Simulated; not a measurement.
Runs of the program on MnSe. The structure is cubic, space group F-43m (No. 216). Conventional cell: a = 5.820 Å, b = 5.820 Å, c = 5.820 Å, α = 90.00°, β = 90.00°, γ = 90.00°. Se (site symmetry -43m) has 4 Mn at 2.52 Å as nearest neighbours. Mn (site symmetry -43m) is surrounded by 4 Se at 2.52 Å.

```csv
level,U,gap on the mesh (eV),pressure (GPa),moment (μB)
PBEsol,-,none,-0.3,(c)
PBEsol+U,Mn d U = 4 eV,0.71,3.8,5.00
PBEsol+U,Mn d U = 2 eV,0.46,2.3,5.00
PBEsol+U,Mn d U = 8 eV,0.94,(b),5.00
PBEsol+U,Mn d U = 6 eV,(a),5.1,5.00
```

Alike in all rows: task density of states; potentials or basis all-electron LAPW, scalar-relativistic; spin collinear, ferromagnetic start; cell as given; k mesh 8 × 8 × 8; cutoff (eV) 285; smearing fermi-dirac 0.05 eV; basis error allowed 0.001 eV/atom.

**Question.** Fill in the values left out.

**Answer.** (a) 0.84; (b) 6.2; (c) 4.87.

Caveats: a cell with one magnetic atom can't hold antiferromagnetic order, which such compounds often take; the magnetic state may not be the lowest (some runs); U is the effective U less J, on atomic orbitals that reach past the spheres (some runs); semilocal functionals often make such compounds metallic where correlation or magnetic order opens a gap, which also shifts bond lengths (some runs).

A k mesh can miss the band edges, and the runs leave out spin-orbit coupling on Se.

A gap of «none» marks a metal or a gap under the smearing width.

Timing: 5 timed runs behind this (inputs of 2 atoms) took 18 to 20 s of wall time each (median 20 s), on 2 threads of Arm Neoverse V2. Launch command: `dft run input.yaml --threads 2 --pin off --max-ram 6144MiB --backend cpu --events-out ev --progress --plain --runs-dir out`. The hosts were shared with other jobs. The program was a development build.
